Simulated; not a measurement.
Crystal: EuFe2As2.

```
Eu As Fe
1.0
    -1.95310    1.95310    6.06235
     1.95310   -1.95310    6.06235
     1.95310    1.95310   -6.06235
Eu As Fe
1 2 2
Cartesian
  0.0000 0.0000 0.0000
  0.0000 0.0000 7.7295
  0.0000 0.0000 4.3952
  0.0000 1.9531 3.0312
  1.9531 0.0000 3.0312
```

| Item | Value |
| --- | --- |
| Program | unnamed code |
| Task | relaxation of cell and atoms |
| Functional | PBEsol |
| Potentials or basis | built-in PAW |
| Cutoff | 420 eV (not typed: the program's choice for these potentials) |
| k mesh | 10 × 10 × 10 |
| Occupations | fermi-dirac, width 0.05 eV |
| Spin | collinear spin, ferromagnetic start |
| Starting moments | [7.0, 0.0, 0.0, 3.0, 3.0] μB |

At the start: volume 18.50 Å³/atom.

Q: Where does the relaxation end?

A: It ends after 8 steps and the volume is 16.01 Å³/atom (-13.5 %); space group I4/mmm (No. 139, to 0.05 Å); moment 6.83 μB per cell.

Step by step:
```csv
step,energy change (eV),largest force (eV/Å),volume (Å³)
1,0.0000,0.9667,92.50
2,-0.3379,0.8931,82.52
3,-0.4262,0.1754,82.02
4,-0.5000,0.5132,81.10
5,-0.5411,0.4462,80.61
6,-0.5568,0.0135,80.15
7,-0.5569,0.0014,80.05
8,-0.5534,0.0014,80.05
```

Final structure:
```
CELL_PARAMETERS angstrom
-1.96522 1.96522 5.18204
1.96522 -1.96522 5.18204
1.96522 1.96522 -5.18204
ATOMIC_POSITIONS crystal
Eu 0.00000 0.00000 0.00000
As 0.63792 0.63792 0.00000
As 0.36208 0.36208 0.00000
Fe 0.75000 0.25000 0.50000
Fe 0.25000 0.75000 0.50000
```

Caveat: the plane-wave basis is chosen anew once the cell has moved, so the energies of steps on either side of that aren't comparable; without U or exact exchange the f levels are misplaced, which can close gaps and shift moments and volumes; only a ferromagnetic start was run, and an antiferromagnetic order may lie lower in energy; the PAW data sets come from PBE, with cores solved anew for the run's functional, which leaves a small shift of forces and pressure.

The PBEsol cell relaxation behind this (5 atoms in its input) took 5.9 min on 2 threads of Intel Xeon Platinum 8124M (Skylake/Cascade Lake), with a peak memory of 1.4 GiB. Command: `dft run input.yaml --threads 2 --pin off --max-ram 5632MiB --backend cpu --events-out ev --progress --plain --runs-dir out`. The host was shared with other jobs. The program was a development build.
